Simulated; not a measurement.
# AgBr with iodine replacing Br: gradients before and after relaxing the atoms

Start: a supercell of AgBr (rock salt type, Fm-3m) built from an entry of the Crystallography Open Database (COD) (the entry's cell lengths or inner coordinates differ somewhat from later room-temperature determinations), with all atoms left at the host's positions.

```cif
data_Ag27IBr26
_symmetry_space_group_name_H-M 'Fm-3m'
_symmetry_Int_Tables_number 225
_cell_length_a 17.2209
_cell_length_b 17.2209
_cell_length_c 17.2209
_cell_angle_alpha 90.000
_cell_angle_beta 90.000
_cell_angle_gamma 90.000
loop_
_atom_site_label
_atom_site_type_symbol
_atom_site_symmetry_multiplicity
_atom_site_Wyckoff_symbol
_atom_site_fract_x
_atom_site_fract_y
_atom_site_fract_z
Ag1 Ag 32 f 0.3333 0.8333 0.8333
Ag2 Ag 24 e 0.5000 0.0000 0.8333
Ag6 Ag 48 h 0.8333 0.1667 0.0000
Ag27 Ag 4 a 0.0000 0.5000 0.5000
I I 4 b 0.5000 0.0000 0.0000
Br29 Br 48 i 0.6667 0.1667 0.0000
Br32 Br 32 f 0.8333 0.1667 0.1667
Br42 Br 24 e 0.0000 0.5000 0.3333
```

One atom of each set is listed; the run and its k-mesh use a cell of 54 atoms with edges of 12.18, 12.18, 12.18 Å.

Method: Kohn–Sham DFT, PBE, plane waves and PAW, scalar-relativistic, 420 eV cutoff, Γ-centred 2×2×2 k-points, Fermi–Dirac smearing 0.01 eV.

The largest force at the start is 0.20 eV/Å. Relaxing the ions at fixed cell moves them by 0.062 Å at most (atom 5, Ag) and 0.024 Å rms.

```tsv
site	moved (Å)	first shell before	first shell after	V_zz before (10²¹ V/m²)	η before
Ag1	0.001	6 Br at 2.87 Å	6 Br at 2.87 Å	<0.005	–
Ag2	0.062	5 Br at 2.87 Å, 1 I at 2.87 Å	5 Br at 2.82–2.89 Å, 1 I at 2.93 Å	-0.65	0.00
Ag6	0.003	6 Br at 2.87 Å	6 Br at 2.85–2.87 Å	-0.071	0.00
I	0.000	6 Ag at 2.87 Å	6 Ag at 2.93 Å	0.00	–
Br29	0.025	6 Ag at 2.87 Å	6 Ag at 2.85–2.89 Å	-1.02	0.29
Br32	0.001	6 Ag at 2.87 Å	6 Ag at 2.87 Å	0.041	0.00
Br42	0.015	6 Ag at 2.87 Å	6 Ag at 2.82–2.87 Å	0.38	0.00
```

Task: How do the gradients change?

Result: 

```json
{"site": "Ag1", "V_zz after": "0.085", "η after": "0.00", "change of V_zz": "+0.08"}
{"site": "Ag2", "V_zz after": "-0.97", "η after": "0.00", "change of V_zz": "-0.32"}
{"site": "Ag6", "V_zz after": "-0.22", "η after": "0.19", "change of V_zz": "-0.15"}
{"site": "I", "V_zz after": "0.00", "η after": "–", "change of V_zz": "0.00"}
{"site": "Br29", "V_zz after": "-1.75", "η after": "0.53", "change of V_zz": "-0.73"}
{"site": "Br32", "V_zz after": "0.28", "η after": "0.00", "change of V_zz": "+0.23"}
{"site": "Br42", "V_zz after": "1.45", "η after": "0.00", "change of V_zz": "+1.07"}
```

The largest change of V_zz is on Br42, from 0.38 to 1.45. In per cent, |V_zz| changes by +48 on Ag, +72 on Br (all sites that start above 0.5). Where |V_zz| stays above 0.1, η moves most on Br29, from 0.29 to 0.53. Other sites without a gradient aren't listed.

The defect repeats with the cell of 54 atoms, so it feels its images: sites between two images don't show the values beside a lone defect, and zeros or small values of η there can come from the images' arrangement. Without spin–orbit coupling the gradients at and beside I can be off by some per cent, at some sites by more. With a gap of 0.7 eV on this mesh, small gradients can still move by 0.1 × 10²¹ V/m² or more as the k-mesh gets denser.
Before: The neighbours have not yet relaxed around the defect (largest force 0.20 eV/Å), so a real crystal will differ.
After: The relaxation keeps the site symmetry m-3m of the start, so the impurity can't leave its site; a start off the site could end lower.

Timing: of two timed runs behind this (inputs of 54 atoms), the shorter took 66 s of wall time and the longer 2.2 min, on 4 threads of Arm Neoverse V1. Launch command: `dft run input.yaml --threads 4 --pin off --max-ram 8192MiB --backend cpu --events-out ev --progress --plain --runs-dir out`. The machines were shared, so the times are rough. The program was a development build.
